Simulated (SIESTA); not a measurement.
HgS:

```
Hg S
1.0
     0.00000    2.92585    2.92585
     2.92585    0.00000    2.92585
     2.92585    2.92585    0.00000
Hg S
1 1
Direct
  0.00000 0.00000 0.00000
  0.75000 0.75000 0.75000
```

Measurements of this composition are mostly on another form, of space group No. 152.

Base run:

```yaml
Program: SIESTA 5.4.2
Functional: PBE
Potentials_or_basis: PseudoDojo 0.4 standard (PBE files)
Basis: TZP (energy shift 0.003 Ry; two zetas on semicore shells)
Grid_cutoff: 800 Ry
Energy_shift: 0.003 Ry
k_mesh: 8 × 8 × 8
Occupations: fermi-dirac, width 0.05 eV
Spin: no spin polarisation
```

Its results: band gap on the k mesh none (metal or under the smearing width); pressure 4.7 GPa.

Problem. The run is repeated on the same cell with these changes: functional from PBE to BLYP; basis from TZP (energy shift 0.003 Ry; two zetas on semicore shells) to DZP (energy shift 0.003 Ry; two zetas on semicore shells). What comes out?

Solution. Band gap on the k mesh none (metal or under the smearing width); pressure 9.5 GPa.

Several settings changed at once, so the effect can't be laid on one alone.

Caveats: short orbitals over semicore shells can move pressures by several GPa; the valence orbitals were made in a potential fitted to the semicore shell under them, which widens gaps by tenths of an eV or more; spin-orbit coupling is left out, which moves the levels of the heavy elements; the basis of atomic orbitals isn't converged, which shifts pressures, moduli and gaps; the potentials were made for another functional, which shifts forces and pressure (some runs).

Wall time of the runs with 2 atoms in the input: BLYP band structure, 14 s; PBE band structure, 20 s. They ran on one thread of AMD EPYC 9R45 (Zen 5). Launch command of the longer: `siesta HgS.fdf > HgS.out 2>&1`. Each time covers all that its run computed. The hosts were shared, so the times are rough.
